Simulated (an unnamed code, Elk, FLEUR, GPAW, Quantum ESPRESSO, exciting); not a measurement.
**One calculation of LiCl, 6 ways**

```
CELL_PARAMETERS angstrom
0.00000 2.56477 2.56477
2.56477 0.00000 2.56477
2.56477 2.56477 0.00000
ATOMIC_POSITIONS crystal
Cl 0.50000 0.50000 0.50000
Li 0.00000 0.00000 0.00000
```

Alike in all runs: task band structure; functional PBEsol; k mesh 9 × 9 × 9; occupations fermi-dirac, width 0.05 eV; no spin polarisation; no spin-orbit coupling. Pressure is positive in compression and, in plane waves, holds the error of the finite cutoff. Gaps are the smaller of the mesh's and the band path's.

```json
{"program and potentials": "Quantum ESPRESSO, PseudoDojo 0.4.1 SR PBEsol standard", "plane-wave cutoff (eV)": "1007", "notes": "5 valence electrons an atom on average", "band gap (eV)": "6.12", "pressure (GPa)": "-1.27"}
{"program and potentials": "unnamed code, all-electron LAPW, scalar-relativistic", "plane-wave cutoff (eV)": "-", "notes": "-", "band gap (eV)": "6.12", "pressure (GPa)": "-1.26"}
{"program and potentials": "Elk, all-electron APW+lo", "plane-wave cutoff (eV)": "-", "notes": "-", "band gap (eV)": "6.14", "pressure (GPa)": "-"}
{"program and potentials": "FLEUR, all-electron, FLAPW", "plane-wave cutoff (eV)": "-", "notes": "-", "band gap (eV)": "6.12", "pressure (GPa)": "-"}
{"program and potentials": "GPAW, PAW data sets generated for this functional", "plane-wave cutoff (eV)": "800", "notes": "4 valence electrons an atom on average", "band gap (eV)": "6.12", "pressure (GPa)": "-1.17"}
{"program and potentials": "exciting, all-electron LAPW+lo, shipped species files, valence relativity zora", "plane-wave cutoff (eV)": "-", "notes": "-", "band gap (eV)": "6.13", "pressure (GPa)": "-"}
```

The band gap spans 6.12 (GPAW, PAW data sets generated for this functional) to 6.14 eV (Elk, all-electron APW+lo), with all-electron results at 6.12 to 6.14. The pressure spans -1.27 (Quantum ESPRESSO, PseudoDojo 0.4.1 SR PBEsol standard) to -1.17 GPa (GPAW, PAW data sets generated for this functional), with all-electron results at -1.26.

The functional is the same throughout but for its coding, so the spread measures potentials, basis and numerics; runs on potential files found faulty are left out.

Wall times with 2 atoms in the input: PBEsol band structure in the unnamed code, 4.6 s on one thread. The hosts were shared, and the unnamed code was a development build. Quantum ESPRESSO was version 7.5.
